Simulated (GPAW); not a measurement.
The system is LiBr.

```
Br Li
1.0
     0.00000    2.75065    2.75065
     2.75065    0.00000    2.75065
     2.75065    2.75065    0.00000
Br Li
1 1
Cartesian
  2.7506 2.7506 2.7506
  0.0000 0.0000 0.0000
```

Base run:

```yaml
Program: GPAW 26.7.0
Functional: BLYP
Potentials_or_basis: PAW data sets generated in the run's folder for this functional
Cutoff: 800 eV
Basis: pw
k_mesh: 8 × 8 × 8
Occupations: gaussian, width 0.05 eV
Spin: no spin polarisation
```

Its results: band gap on the k mesh 5.10 eV, direct; pressure 1.6 GPa.

Problem. The run is repeated on the same cell with these changes: functional from BLYP to PBE; potentials or basis from PAW data sets generated in the run's folder for this functional to GPAW PAW data sets (gpaw-data 1.2.1). What comes out?

Solution. Band gap on the k mesh 4.94 eV, direct; pressure 0.2 GPa.

Wall time of the runs with 2 atoms in the input: PBE single point, 11 s; BLYP single point, 11 s. They ran on one thread of Intel Xeon Platinum 8488C (Sapphire Rapids). Each time covers all that its run computed. The hosts were shared with other jobs.
